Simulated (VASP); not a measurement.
Set up this calculation in VASP 6.6.1, as the native input.

```yaml
Task: relaxation of cell and atoms
Functional: PBE
Potentials_or_basis: VASP PAW PBE potentials, release 64 (Se, Li)
Cutoff: 580 eV
k_mesh: 8 × 8 × 8
Occupations: fermi-dirac, width 0.05 eV
Spin: no spin polarisation
Further_INCAR_settings: ALGO = Normal; EDIFF = 1e-06; IBRION = 2; EDIFFG = -0.01; NSW = 40; ISIF = 3
```

The structure of Li2Se lies in POSCAR:

```
Li2Se
1.0
    0.0000000000      3.0025000000      3.0025000000
    3.0025000000      0.0000000000      3.0025000000
    3.0025000000      3.0025000000      0.0000000000
Se Li
1 2
Direct
    0.0000000000      0.0000000000      0.0000000000
    0.7500000000      0.7500000000      0.7500000000
    0.2500000000      0.2500000000      0.2500000000
```

These files were run (other wordings do the same):

INCAR

```
SYSTEM = Li2Se
  PREC = Accurate
  ENCUT = 580
  EDIFF = 1E-6
  ISMEAR = -1
  SIGMA = 0.05
  LREAL = .FALSE.
  LASPH = .TRUE.
  NELM = 60
  ALGO = Normal
  ISIF = 3
  LWAVE = .FALSE.
  LCHARG = .FALSE.
  GGA = PE
  IBRION = 2
  NSW = 40
  EDIFFG = -0.01
```

KPOINTS

```
Automatic mesh
0
G
  8 8 8
  0 0 0
```

Potentials or basis: VASP PAW PBE potentials, release 64 (Se, Li).

Run with:

```console
$ cat potpaw_PBE.64/Se/POTCAR potpaw_PBE.64/Li/POTCAR > POTCAR
$ mpirun -np 1 vasp_std > vasp.out
```

Results of the run:

```json
{"Relaxed volume": "18.09 Å³/atom", "Relaxed cell": "a = 4.250 Å, b = 4.250 Å, c = 4.250 Å, α = 60.00°, β = 60.00°, γ = 60.00°", "Space group after relaxing (to 0.05 Å)": "Fm-3m (No. 225)", "Energy gained by relaxing": "0.0 meV/atom", "Ionic steps": "2", "Pressure after relaxing": "0.1 GPa", "Band gap on the k mesh": "2.98 eV, indirect (least direct gap 3.37 eV)"}
```

Run time: 45 s on 1 thread of Intel(R) Xeon(R) Platinum 8175M CPU @ 2.50GHz (Skylake/Cascade Lake), with other jobs on the host, peak memory 0.21 GiB.
